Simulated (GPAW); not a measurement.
The system is Ca.

```
Ca
1.0
    -2.24000    2.24000    2.24000
     2.24000   -2.24000    2.24000
     2.24000    2.24000   -2.24000
Ca
1
Direct
  0.00000 0.00000 0.00000
```

This isn't the form of Ca at room conditions, which is fcc.

| Property | Result |
| --- | --- |
| Program | GPAW 26.7.0 |
| Task | relaxation of cell and atoms |
| Functional | PBEsol |
| Potentials or basis | PAW data sets generated in the run's folder for this functional |
| Cutoff | 600 eV |
| Basis | pw |
| k mesh | 8 × 8 × 8 |
| Occupations | fermi-dirac, width 0.05 eV |
| Spin | no spin polarisation |

At the start: pressure -1.5 GPa; volume 44.96 Å³/atom.

Question: Where does the relaxation end?

Answer: Over 3 steps the energy falls by 20.6 meV/atom and the volume is 40.52 Å³/atom (-9.9 %); space group Im-3m (No. 229, to 0.05 Å).

Step by step:
| step | energy change (eV) | largest force (eV/Å) | pressure (GPa) | volume (Å³) |
| --- | --- | --- | --- | --- |
| 1 | 0.0000 | 0.0000 | -1.49 | 44.96 |
| 2 | -0.0067 | 0.0000 | -1.26 | 44.16 |
| 3 | -0.0206 | 0.0000 | 0.05 | 40.52 |

Final structure:
```
CELL_PARAMETERS angstrom
-2.16377 2.16377 2.16377
2.16377 -2.16377 2.16377
2.16377 2.16377 -2.16377
ATOMIC_POSITIONS crystal
Ca 0.00000 0.00000 0.00000
```

Caveat: the real-space grid changes only in steps as the cell moves.

Time and hardware: the PBEsol cell relaxation behind this took 29 s (wall time) on one thread of AMD EPYC 7R43 (Zen 3). The host was shared with other jobs, which can slow a run.
